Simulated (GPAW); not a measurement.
Runs of GPAW 26.7.0 on TiPd. It takes space group Pm-3m (No. 221, cubic). Conventional cell: a = 3.180 Å, b = 3.180 Å, c = 3.180 Å, α = 90.00°, β = 90.00°, γ = 90.00°. Around Pd (site symmetry m-3m) lie 8 Ti at 2.75 Å. Ti (site symmetry m-3m) has 8 Pd at 2.75 Å as nearest neighbours. 

| level | gap on the mesh (eV) | pressure (GPa) | relaxed volume (Å³/atom) |
| --- | --- | --- | --- |
| PBEsol+D4 | none | 0.0 | (a) |
| PBEsol+D3 | none | -0.1 | 14.93 |
| PBEsol+D3(BJ) | none | -0.1 | 14.82 |
| PBEsol+D3(BJ)+ATM | none | -0.1 | 14.97 |
| PBEsol | none | 0.0 | (b) |

Alike in all rows: task relaxation of cell and atoms; potentials or basis PAW data sets generated in the run's folder for this functional, pw; no spin polarisation; cell relaxed; k mesh 8 × 8 × 8; cutoff (eV) 600; smearing fermi-dirac 0.05 eV.

**Question.** Fill in the values left out.

**Answer.** (a) 15.22; (b) 15.39.

Caveats: the real-space grid changes only in steps as the cell moves; pairwise dispersion overbinds metals, which lowers pressure and volume (some runs).

A k mesh can miss the band edges, and the runs leave out spin-orbit coupling on Pd.

A gap of «none» marks a metal or a gap under the smearing width.

Time and hardware: 5 timed runs behind this (inputs of 2 atoms) took 2.2 to 2.3 min of wall time each (median 2.3 min), on one thread of Arm Neoverse N1. Among them: PBEsol cell relaxation, 2.2 min; PBEsol+D3 cell relaxation, 2.3 min; PBEsol+D3(BJ) cell relaxation, 2.3 min; PBEsol+D4 cell relaxation, 2.3 min. Each time covers all that its run computed. The hosts were shared with other jobs.
